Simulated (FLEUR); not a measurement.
Crystal: NiO2.

```
Ni O
1.0
     2.59816    0.00000    0.00000
    -1.29908    2.25007    0.00000
     0.00000    0.00000    4.28722
Ni O
1 2
Cartesian
  0.0000 0.0000 2.1436
  0.0000 1.5000 1.2603
  1.2991 0.7500 3.0269
```

The cell comes from a database or a generator and needn't be the stable form of this composition.

The cell isn't the ideal one: cell squeezed.

```yaml
Program: FLEUR MaX-R8.1 (later development tree)
Task: relaxation of the atoms
Functional: revPBE
Potentials_or_basis: all-electron
Basis: FLAPW
Kmax: 5.3 1/bohr
k_mesh: 6 × 6 × 3
Occupations: gaussian, width 0.05 eV
Spin: no spin polarisation
```

At the start: volume 8.35 Å³/atom.

Q: Where does the relaxation end?

A: Over 5 steps the energy falls by 212.4 meV/atom; space group P-3m1 (No. 164, to 0.05 Å).

The path:
```tsv
step	energy change (eV)	largest force (eV/Å)
1	0.0000	4.3171
2	-0.3227	2.9444
3	-0.6317	0.3705
4	-0.6373	0.0398
5	-0.6373	0.0007
```

Final structure:
```
Ni O
1.0
     2.59816    0.00000    0.00000
    -1.29908    2.25007    0.00000
     0.00000    0.00000    4.28722
Ni O
1 2
Direct
  0.00000 0.00000 0.50000
  0.33333 0.66667 0.25779
  0.66667 0.33333 0.74221
```

Caveat: the k mesh is coarse (spacing up to 0.49 Å⁻¹), so the values aren't converged.

Time and hardware: the revPBE relaxation behind this (3 atoms in its input) took 3.5 min on one thread of Arm Neoverse V1. Launch command: `inpgen -f crystal.txt -profile fastHighL; fleur_MPI (run 5 times, once a step)`. The host was shared with other jobs, which can slow a run.
